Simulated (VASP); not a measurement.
Runs of VASP 6.6.1 on SnS. The structure is cubic, space group Fm-3m (No. 225). Conventional cell: a = 5.800 Å, b = 5.800 Å, c = 5.800 Å, α = 90.00°, β = 90.00°, γ = 90.00°. Sn (site symmetry m-3m) is surrounded by 6 S at 2.90 Å. S (site symmetry m-3m) has 6 Sn at 2.90 Å as nearest neighbours. Measurements of this composition are mostly on another form, of space group No. 62.

| task | level | spin | cell | k mesh | smearing | grid for exact exchange (PRECFOCK) | exchange at q = 0 | atoms held fixed (from 0) | other keys | mesh quality | gap on the mesh (eV) | pressure (GPa) |
| --- | --- | --- | --- | --- | --- | --- | --- | --- | --- | --- | --- | --- |
| single point | PBEsol0 | off | as given | 4 × 4 × 4 | fermi-dirac 0.02 eV | Normal | truncated | - | - | coarse | (a) | -4.0 |
| density of states | BLYP+D3(BJ) | off | volume scaled by 0.92 | 8 × 8 × 8 | gaussian 0.01 eV | - | - | - | ALGO = All | not flagged | 0.68 | 6.3 |
| relaxation of the atoms | PBEsol+D4 | SOC, no magnetisation | atoms relaxed from: atoms moved at random, drawn with an rms of 0.1 Å | 6 × 6 × 6 | gaussian 0.05 eV | - | - | [0] | - | not flagged | - | -3.4 |
| atomic charges | vdW-DF2 | off | as given | 6 × 6 × 6 | fermi-dirac 0.1 eV | - | - | - | k = 6 × 6 × 6; NBANDS = 22 | not flagged | 0.34 | (b) |

Alike in all rows: potentials or basis VASP PAW PBE potentials, release 64 (Sn_d, S); cutoff (eV) 520.

Q: Estimate the missing entries.

A: (a) 1.08; (b) 7.2.

Caveats: some runs use coarse meshes; the PAW data sets were made with another functional, which shifts forces and pressure a little; spin-orbit coupling is left out, which moves the levels of the heavy elements (some runs).

A k mesh can miss the band edges, and rows without SOC leave out spin-orbit coupling on Sn.

Runs at the PBE level aren't shown here.

Cost: 4 timed runs behind this (inputs of 2 atoms) took 24 s to 14 min of wall time each, on one MPI rank of Intel Xeon 6975P-C (Granite Rapids). Among them: PBEsol0 single point, 5.1 min; PBEsol+D4 relaxation with spin-orbit coupling, 14 min. Launch command of the longest: `mpirun -np 1 vasp_ncl > vasp.out`. Each time covers all that its run computed. The hosts were shared with other jobs, which can slow a run.
